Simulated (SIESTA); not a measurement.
HgS:

```xyz
2
Lattice="0.0000 2.9259 2.9259 2.9259 0.0000 2.9259 2.9259 2.9259 0.0000" Properties=species:S:1:pos:R:3 pbc="T T T"
Hg    0.0000    0.0000    0.0000
S     4.3888    4.3888    4.3888
```

Measurements of this composition are mostly on another form, of space group No. 152.

Base run:

| Item | Value |
| --- | --- |
| Program | SIESTA 5.4.2 |
| Functional | PBE |
| Potentials or basis | PseudoDojo 0.4 stringent (PBE files) |
| Basis | DZP (energy shift 0.003 Ry; two zetas on semicore shells) |
| Grid cutoff | 800 Ry |
| Energy shift | 0.003 Ry |
| k mesh | 8 × 8 × 8 |
| Occupations | fermi-dirac, width 0.05 eV |
| Spin | no spin polarisation |

Its results: band gap on the k mesh none (metal or under the smearing width); pressure 4.7 GPa.

The run is repeated on the same cell with these changes: functional from PBE to AM05; potentials or basis from PseudoDojo 0.4 stringent (PBE files) to PseudoDojo 0.4 standard (PBEsol files). What comes out?

Band gap on the k mesh none (metal or under the smearing width); pressure 2.2 GPa.

Caveats: short orbitals over semicore shells can move pressures by several GPa; spin-orbit coupling is left out, which moves the levels of the heavy elements; the basis of atomic orbitals isn't converged, which shifts pressures, moduli and gaps; the valence orbitals were made in a potential fitted to the semicore shell under them, which widens gaps by tenths of an eV or more (some runs); the potentials were made for another functional, which shifts forces and pressure (some runs).

Wall times with 2 atoms in the input: AM05 band structure, 23 s on one thread of Arm Neoverse V1; PBE band structure, 49 s on one thread of AMD EPYC 7571. Launch command of the longer: `siesta < HgS.fdf > HgS.out 2>&1`. Each time covers all that its run computed. The hosts were shared, so the times are rough.
